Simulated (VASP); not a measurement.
The system is InTe.

```
In Te
1.0
    -4.30882    4.30882    3.60054
     4.30882   -4.30882    3.60054
     4.30882    4.30882   -3.60054
In Te
4 4
Direct
  0.75000 0.75000 0.00000
  0.25000 0.25000 0.00000
  0.25000 0.75000 0.50000
  0.75000 0.25000 0.50000
  0.67918 0.17918 0.85835
  0.17918 0.32082 0.50000
  0.82082 0.67918 0.50000
  0.32082 0.82082 0.14165
```

The cell is a database's computed one.

- Program: VASP 6.6.1
- Task: relaxation of cell and atoms
- Functional: LDA
- Potentials or basis: VASP PAW LDA potentials, release 64 (In_d, Te)
- Cutoff: 600 eV
- k mesh: 6 × 6 × 6
- Occupations: fermi-dirac, width 0.05 eV
- Spin: no spin polarisation

At the start: pressure -2.7 GPa; volume 33.42 Å³/atom.

Q: How do energy, volume and symmetry change on relaxing?

A: Over 14 steps the energy falls by 38.1 meV/atom and the volume is 29.36 Å³/atom (-12.2 %); space group I4/mcm (No. 140, to 0.05 Å).

Step by step:
| step | energy change (eV) | largest force (eV/Å) | pressure (GPa) | volume (Å³) |
| --- | --- | --- | --- | --- |
| 1 | 0.0000 | 0.0082 | -2.72 | 267.39 |
| 2 | -0.1617 | 0.6347 | 0.55 | 246.03 |
| 3 | -0.1670 | 0.5310 | -0.01 | 249.03 |
| 4 | -0.2152 | 0.4239 | 0.01 | 245.98 |
| 5 | -0.2941 | 0.1347 | 0.25 | 236.97 |
| 6 | -0.2988 | 0.0558 | 0.36 | 234.28 |
| 7 | -0.2987 | 0.0741 | -0.54 | 238.14 |
| 8 | -0.3021 | 0.0103 | -0.09 | 236.18 |
| 9 | -0.3037 | 0.0066 | -0.06 | 235.86 |
| 10 | -0.3041 | 0.0165 | -0.04 | 235.67 |
| 11 | -0.3039 | 0.0375 | 0.01 | 235.29 |
| 12 | -0.3041 | 0.0239 | -0.02 | 235.53 |
| 13 | -0.3043 | 0.0177 | -0.01 | 235.28 |
| 14 | -0.3045 | 0.0076 | 0.00 | 234.88 |

Final structure:
```cif
data_structure
_symmetry_space_group_name_H-M 'P 1'
_symmetry_Int_Tables_number 1
_cell_length_a 6.7655
_cell_length_b 6.7655
_cell_length_c 6.7655
_cell_angle_alpha 105.637
_cell_angle_beta 105.637
_cell_angle_gamma 117.446
_cell_volume 234.88
loop_
_atom_site_label
_atom_site_type_symbol
_atom_site_fract_x
_atom_site_fract_y
_atom_site_fract_z
_atom_site_occupancy
In1 In 0.75000 0.75000 0.00000 1
In2 In 0.25000 0.25000 0.00000 1
In3 In 0.25000 0.75000 0.50000 1
In4 In 0.75000 0.25000 0.50000 1
Te1 Te 0.69016 0.19016 0.88031 1
Te2 Te 0.19016 0.30984 0.50000 1
Te3 Te 0.80984 0.69016 0.50000 1
Te4 Te 0.30984 0.80984 0.11969 1
```

Cost: the LDA cell relaxation behind this (8 atoms in its input) took 15 min (wall time) on 4 MPI ranks of Intel Xeon 6975P-C (Granite Rapids). Launch command: `mpirun -np 4 vasp_std > vasp.out`. The host was shared with other jobs, which can slow a run.
